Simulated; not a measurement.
# P3Ru: the band gap up the ladder of functionals

One table from this session's results is given with a row withheld; the runs are named, their logs left out.

The runs shown are made with an electronic-structure code. PAW datasets, plane waves. The values are computed, spin-unpolarised, and not measurements.

**The cell**

The cell was relaxed beforehand with r2SCAN.

It is triclinic, P-1 (No. 2); conventional cell a = 5.895 Å, b = 5.952 Å, c = 8.117 Å, α = 68.7°, β = 70.3°, γ = 72.8°, 15.30 Å³ an atom. P has 1 P at 2.21 Å and 3 Ru at 2.37–2.42 Å; P has 3 P at 2.19–2.23 Å and 1 Ru at 2.29 Å; P has 3 P at 2.19–2.21 Å and 1 Ru at 2.40 Å; P has 1 P at 2.21 Å and 3 Ru at 2.35–2.42 Å; P has 2 P at 2.18–2.21 Å and 2 Ru at 2.38–2.41 Å.

As a file:

```cif
data_structure
_symmetry_space_group_name_H-M 'P-1'
_symmetry_Int_Tables_number 2
_cell_length_a 5.8951
_cell_length_b 5.9525
_cell_length_c 8.1173
_cell_angle_alpha 68.661
_cell_angle_beta 70.271
_cell_angle_gamma 72.783
_cell_volume 244.82
loop_
_atom_site_label
_atom_site_type_symbol
_atom_site_symmetry_multiplicity
_atom_site_Wyckoff_symbol
_atom_site_fract_x
_atom_site_fract_y
_atom_site_fract_z
_atom_site_occupancy
P1 P 2 i 0.82976 0.08137 0.31947 1
P2 P 2 i 0.19321 0.52867 0.44792 1
P3 P 2 i 0.33959 0.21852 0.65758 1
P4 P 2 i 0.67739 0.66194 0.76578 1
P5 P 2 i 0.68252 0.05191 0.94091 1
P6 P 2 i 0.15243 0.31677 0.91447 1
Ru1 Ru 2 i 0.27677 0.63359 0.95629 1
Ru2 Ru 2 i 0.22749 0.93015 0.37220 1
```

The first run:

File input.yaml:

```yaml
crystal:
  lattice:
    - [5.8950669578, 0.0003160335, 0.0001125109]
    - [1.761531773, 5.6858665549, -2.38602e-05]
    - [2.7399670874, 2.2434139086, 7.3040911833]
  atoms:
    - { symbol: P, position: [0.8297584595, 0.0813662899, 0.3194687935] }
    - { symbol: P, position: [0.1702415405, 0.9186337101, 0.6805312065] }
    - { symbol: P, position: [0.1932071744, 0.5286700852, 0.4479208597] }
    - { symbol: P, position: [0.8067928256, 0.4713299148, 0.5520791403] }
    - { symbol: P, position: [0.3395939345, 0.2185170237, 0.6575809314] }
    - { symbol: P, position: [0.6604060655, 0.7814829763, 0.3424190686] }
    - { symbol: P, position: [0.6773878861, 0.66194206, 0.7657838093] }
    - { symbol: P, position: [0.3226121139, 0.33805794, 0.2342161907] }
    - { symbol: P, position: [0.6825179177, 0.0519051902, 0.9409148203] }
    - { symbol: P, position: [0.3174820823, 0.9480948098, 0.0590851797] }
    - { symbol: P, position: [0.1524340083, 0.3167654208, 0.9144675684] }
    - { symbol: P, position: [0.8475659917, 0.6832345792, 0.0855324316] }
    - { symbol: Ru, position: [0.2767696484, 0.633585564, 0.9562880637] }
    - { symbol: Ru, position: [0.7232303516, 0.366414436, 0.0437119363] }
    - { symbol: Ru, position: [0.227488935, 0.9301546067, 0.3721956878] }
    - { symbol: Ru, position: [0.772511065, 0.0698453933, 0.6278043122] }
kpoints:
  mp_grid: { grid: [6, 6, 4] }
  band_path:
    path:
      - [[0.0, 0.0, 0.0], [9.394240642832e-22, 2.499019323144e-22, 0.5]]
      - [[0.5, 1.22211389011e-17, -2.782241239216e-17], [0.0, 0.0, 0.0], [-3.251624759355e-17, 0.5, 1.791893752555e-16]]
      - [[0.5, 0.5, 0.5], [0.0, 0.0, 0.0], [0.5, 0.5, 1.805581925329e-16]]
      - [[-3.251804658722e-17, 0.5, 0.5], [0.0, 0.0, 0.0], [0.5, 2.36481393994e-17, 0.5]]
    npoints: 10
hamiltonian:
  xc: pbe
scf:
  occupations: { method: fermi_dirac, width: 0.02 }
  n_extra_bands: 8
output:
  forces: true
  stress: true
  eigenvalues: true
  write_density: true
  write_potential: true
  elf: true
  volumetric_format: npy
```

Steps of the session up to this table: Band structure with PBE; r2SCAN; HSE06; PBE+SOC at the same geometry; PBE0 at the same geometry.

One of the session's tables, all rows but one given; the rest of the session is left out.

| level | gap (eV) |
| --- | --- |
| PBE | 0.98 |
| r2SCAN | ? |
| HSE06 | 1.92 |
| PBE+SOC | 0.97 |
| PBE0 | 2.59 |

Estimate the missing values for r2SCAN.

**Answer.** gap (eV): 1.18. In the column «gap (eV)» it lies between PBE (0.98) and HSE06 (1.92).

Meshes: PBE 6×6×4, r2SCAN 6×6×4, HSE06 4×4×2, PBE+SOC 6×6×4, PBE0 4×4×2

What this shows: The gap runs from 0.97 eV (PBE+SOC) to 2.59 eV (PBE0). PBE reaches 51 % of the HSE06 value, and r2SCAN 61 %. PBE0 lies 0.67 eV above HSE06, which differs from it by screening the long-range exchange.

To keep in mind: Warnings in the runs' records: stress scf threshold loose, stress exchange threshold loose.

Timing: 5 timed runs behind this (inputs of 16 atoms) needed 21 s to 2.7 min of wall time each (median 21 s), on one NVIDIA H100 GPU, with 2 threads of AMD EPYC 7R13 (Zen 3). Among them: r2SCAN single point, 21 s; PBE band structure, 21 s; HSE06 single point, 2 min; PBE0 single point, 2.7 min. Each time covers all that its run computed. The hosts were shared with other jobs. The program was a development build.
